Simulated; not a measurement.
## fluorite-structured EuF2

**What was measured.** A cell as deposited of cubic EuF2 (space group Fm-3m), temperature not stated, from the Crystallography Open Database (1963), has a = 5.796 Å and 16.23 Å³/atom.

Method: PBE, scalar-relativistic; collinear spin; PAW, 420 eV, 10×10×10 k-mesh, Gaussian smearing of 0.05 eV. The datasets are the program's generated set soft_2.

Space group Fm-3m (No. 225). a = 5.878 Å, b = 5.878 Å, c = 5.878 Å, α = 90.00°, β = 90.00°, γ = 90.00°
```json
{"atom": "Eu", "site": "4a", "symmetry": "m-3m", "x": "0.0000", "y": "0.0000", "z": "0.0000"}
{"atom": "F", "site": "8c", "symmetry": "-43m", "x": "0.2500", "y": "0.7500", "z": "0.7500"}
```

The start was a prototype's sites filled with these elements; the Crystallography Open Database holds the compound in this structure.

Magnetic state: ferromagnetic, site spin moments Eu 6.75 μB.

The cell above was scaled in volume, its shape and atoms being fixed by the lattice's symmetry. Energies are counted from the cell above.

Cell and atoms are those of this level's equilibrium.

| V (Å³/atom) | ΔE (meV/atom) | P from the stress (GPa) |
| --- | --- | --- |
| 15.992 | 11.67 | 4.22 |
| 16.245 | 5.95 | 2.94 |
| 16.584 | 1.43 | 1.39 |
| 16.922 | 0.00 | 0.00 |
| 17.261 | 1.38 | -1.24 |
| 17.599 | 5.12 | -2.35 |
| 18.107 | 14.95 | -3.79 |
| 18.614 | 28.95 | -5.01 |

Task: Do the energies and the pressures agree? Compare −ΔE/ΔV between neighbouring points (1 meV/Å³ = 0.1602 GPa) with the mean of their pressures.

Result: 
```csv
interval (Å³/atom),−ΔE/ΔV (GPa),mean P (GPa)
15.99 to 16.25,3.6,3.6
16.25 to 16.58,2.1,2.2
16.58 to 16.92,0.7,0.7
16.92 to 17.26,-0.7,-0.6
17.26 to 17.60,-1.8,-1.8
17.60 to 18.11,-3.1,-3.1
18.11 to 18.61,-4.4,-4.4
```
They differ by 0.04 GPa at most.

Task: What do the two routes give for V0, B0 and B0′?

Result: A third-order Birch–Murnaghan fit of the energies: V0 = 16.92 Å³/atom, B0 = 66 GPa, B0′ = 4.7. A polynomial of P in ln V, with B = −dP/d ln V at P = 0: V0 = 16.92 Å³/atom, B0 = 66 GPa, B0′ = 4.6.

B0·V0 = 65.6 GPa × 16.92 Å³ = 6.93 eV/atom sets the scale: near the minimum ΔE ≈ ½ B0 V0 x², with x = V/V0 − 1, and a pressure of 0.7 GPa squeezes the volume by about 1 %. At the ends of the curve: x = −5.5 % predicts 10.5 meV/atom and the run gives 11.7; x = +10.0 % predicts 34.7 meV/atom and the run gives 28.9. Compression costs more and expansion less than the parabola says, since the crystal stiffens as it shrinks; B0′ measures that.

**Comparison.** The computed cell (5.878 Å, 16.92 Å³/atom) differs from the database's by +4.3 % in volume, about +1.4 % in length. PBE usually overestimates volumes by a few per cent. The static lattice also lacks zero-point motion and thermal expansion, roughly 1.1 to 2.8 % in volume at 300 K (room temperature assumed) by Grüneisen's rule, γ·3k_BT/(B0·V0) with γ of 1 to 2.5, so its own overestimate is larger than the figure.

 Scalar-relativistic only: spin–orbit splittings of the heavy atoms' levels are missing. The run wasn't fully tested for a lower electronic state. Site moments are of spin, integrated over atomic spheres. The run is a metal.

Run times: 8 of the runs behind this (inputs of 3 atoms) needed 4.8 to 20 s of wall time each (median 5.7 s), on 2 threads of AMD EPYC 7R43 (Zen 3). Launch command: `dft run input.yaml --threads 2 --pin off --max-ram 2662MiB --backend cpu --events-out ev --progress --plain --runs-dir out`. The hosts were shared with other jobs. The program was a development build.
